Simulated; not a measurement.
# Compressing SrSnO₃: a fit and a missing row

SrSnO₃, Pm-3m, a = 4.107 Å. The structure is a COD entry; whether it is the stable form wasn't checked. The program: PBE, PAW, 420 eV, Γ-centred 8×8×8 mesh on 5 atoms, Gaussian smearing 0.02 eV; no spin polarisation. Symmetry fixes shape and atoms, so the cell is only scaled; pressure is positive in compression.

| V (Å³/atom) | P (GPa) |
| --- | --- |
| 12.190 | ? |
| 12.605 | 16.87 |
| 13.021 | 10.26 |
| 13.436 | 4.69 |
| 13.852 | 0.01 |
| 14.267 | -3.91 |
| 14.683 | -7.19 |
| 15.237 | -10.64 |

Problem. Take V0 = 13.852 Å³/atom, count pressures from its P0 = 0.01 GPa, fit the third-order Birch–Murnaghan form to the other rows, and predict the missing pressure.

Solution. With the Eulerian strain f = ½[(V0/V)^(2/3) − 1] and y = (P − P0)/[3f(1 + 2f)^(5/2)], the form is the line y = B0 + 1.5 B0 (B0′ − 4) f. Rows (f, y): 0.03246, 147.9; 0.02105, 146.4; 0.01027, 144.4; -0.00974, 140.9; -0.01905, 138.8; -0.03078, 135.2. Means f = 0.0007017, y = 142.27; Σ(Δf)² = 0.003004, ΣΔfΔy = 0.5886; the slope is their ratio. y = 142.1 + 195.9 f GPa, so B0 = 142.1 GPa and B0′ = 4 + 2 × (195.9)/(3 × 142.1) = 4.92. At V = 12.190, f = 0.04447, y = 150.81 and P = 24.91 GPa. The run gave 24.73 GPa, so the fit is 0.18 GPa too high, a small miss on the scale of the series.

Where the gap has closed, the smearing of 0.02 eV or less is narrow for a metal on this mesh.

Symmetry holds off the tilts and polar distortions that many cubic perovskites undergo.

Cost: 8 runs of about 1 core-minutes in all, on Intel Xeon Platinum 8259CL (Skylake/Cascade Lake) (shared hosts).